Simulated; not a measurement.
**SrGaSiH: a single-point run**

Aim: a sound single-point run of SrGaSiH. The structure is shown as the input types it.

Program: an electronic-structure code. Level of theory: density functional or hybrid calculation with the settings of its input, plane waves (as first typed). These are calculated values, not measurements.

3 further runs of the same task are left out: 1 for a known fault of the program, 2 that didn't finish.

## 1. Starting point

Symmetry: P3m1, No. 156, trigonal system. The conventional cell has a = 4.166 Å, b = 4.166 Å, c = 4.979 Å, α = 90.00°, β = 90.00°, γ = 120.00°. Sr (site symmetry 3m) is surrounded by 3 H at 2.46 Å. Around Ga (site symmetry 3m) lie 1 H at 1.74 Å and 3 Si at 2.46 Å. Si (site symmetry 3m) has 3 Ga at 2.46 Å as nearest neighbours. H (site symmetry 3m) has 1 Ga at 1.74 Å and 3 Sr at 2.46 Å as nearest neighbours.

Coordinates:

```cif
data_structure
_symmetry_space_group_name_H-M 'P 1'
_symmetry_Int_Tables_number 1
_cell_length_a 4.1663
_cell_length_b 4.1663
_cell_length_c 4.9786
_cell_angle_alpha 90.000
_cell_angle_beta 90.000
_cell_angle_gamma 120.000
_cell_volume 74.84
loop_
_atom_site_label
_atom_site_type_symbol
_atom_site_fract_x
_atom_site_fract_y
_atom_site_fract_z
_atom_site_occupancy
Sr1 Sr 0.00000 0.00000 0.99988 1
Ga1 Ga 0.66667 0.33333 0.55004 1
Si1 Si 0.33333 0.66667 0.44753 1
H1 H 0.66667 0.33333 0.89945 1
```

## 2. Running it

The input, input.yaml:

```yaml
crystal:
  lattice:
    - [4.1663192728, 0.0, 0.0]
    - [-2.0831596364, 3.6081383305, 0.0]
    - [0.0, 0.0, 4.9785642093]
  atoms:
    - { symbol: Sr, position: [0.0, 0.0, -0.0001162481] }
    - { symbol: Ga, position: [0.6666666667, 0.3333333333, 0.5500370618] }
    - { symbol: Si, position: [0.3333333333, 0.6666666667, 0.4475312214] }
    - { symbol: H, position: [0.6666666667, 0.3333333333, 0.8994479649] }
kpoints:
  mp_grid: { grid: [6, 6, 4] }
hamiltonian:
  xc: r2scan
scf:
  occupations: { method: fixed }
  n_extra_bands: 5
  max_iter: 97
output:
  forces: true
  stress: true
  eigenvalues: true
basis:
  ecutrho_ratio: 2
```

Started as:

```
$ dft run input.yaml --threads 4 --pin off --max-ram 3686MiB --backend cpu --events-out ev --progress --plain --runs-dir out
```

What happens when this is run?

The run converged and reported no error, with warnings (cutoff below recommended). Its log warns: «basis.ecutrho_ratio = 2 (ecutrho = 1000 eV) is below the records' recommended 2000 eV»

Look at the input: basis.ecutrho_ratio is 2. The grid or cutoff for the density and potential is too coarse for the wavefunction basis: a density holds Fourier components up to twice the waves' wavevector.

Run again and compare: delete basis.ecutrho_ratio (the default then holds).

Cost: of two timed runs behind this (inputs of 4 atoms), the shorter needed 2.5 s of wall time and the longer 3 s, on 4 threads of Arm Neoverse V1. For example: r2SCAN single point, 3 s. The hosts were shared with other jobs. The program was a development build.
